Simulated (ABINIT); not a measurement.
Runs of ABINIT 10.8.3 (patched build) on AlAs. Symmetry: F-43m, No. 216, cubic system. Conventional cell: a = 5.661 Å, b = 5.661 Å, c = 5.661 Å, α = 90.00°, β = 90.00°, γ = 90.00°. As (site symmetry -43m) has 4 Al at 2.45 Å as nearest neighbours. Around Al (site symmetry -43m) lie 4 As at 2.45 Å. 

```csv
task,level,potentials or basis,k mesh,gap on the mesh (eV),pressure (GPa),V0 of scaled cells (Å³/atom),B0 (GPa)
band structure,LDA-VWN,JTH PAW LDA v2.0 sp,8 × 8 × 8,1.34,-1.2,-,-
equation of state,LDA-VWN,JTH PAW LDA v2.0,8 × 8 × 8,-,-,22.25,76
equation of state,WC,JTH PAW PBE v2.0,8 × 8 × 8,-,-,22.86,72
single point,PBEsol,JTH PAW PBE v2.0,10 × 10 × 10,(c),0.7,-,-
band structure,RPBE,JTH PAW PBE v2.0 sp,8 × 8 × 8,1.51,4.2,-,-
equation of state,PW91,JTH PAW PBE v2.0 sp,8 × 8 × 8,-,-,23.47,(a)
equation of state,revPBE,JTH PAW PBE v2.0,8 × 8 × 8,-,-,(b),65
```

Alike in all rows: no spin polarisation; cell as given; cutoff (eV) 544; smearing fermi-dirac 0.05 eV.

Task: Fill in the values left out.

Result: (a) 68; (b) 23.87; (c) 1.32.

Caveats: the PAW data sets were made with another functional, which shifts forces and pressure a little (some runs); pressures at fixed basis lie under the slope of the energies (some runs); this set keeps more shells in the core, which shifts pressures and gaps (some runs).

A k mesh can miss the band edges, and the runs leave out spin-orbit coupling on As.

The runs don't all hold the same shells in valence.

Runs at the PBE level aren't shown here.

Wall time of the runs with 2 atoms in the input: RPBE band structure, 25 s; LDA-VWN band structure, 27 s; PBEsol single point, 31 s; PW91 equation of state, 71 s; LDA-VWN equation of state, 76 s; WC equation of state, 86 s; revPBE equation of state, 90 s. They ran on one thread of Arm Neoverse V1. Launch command: `abinit run.abi > log 2>&1`. This isn't a like-for-like benchmark. The hosts were shared, so the times are rough.
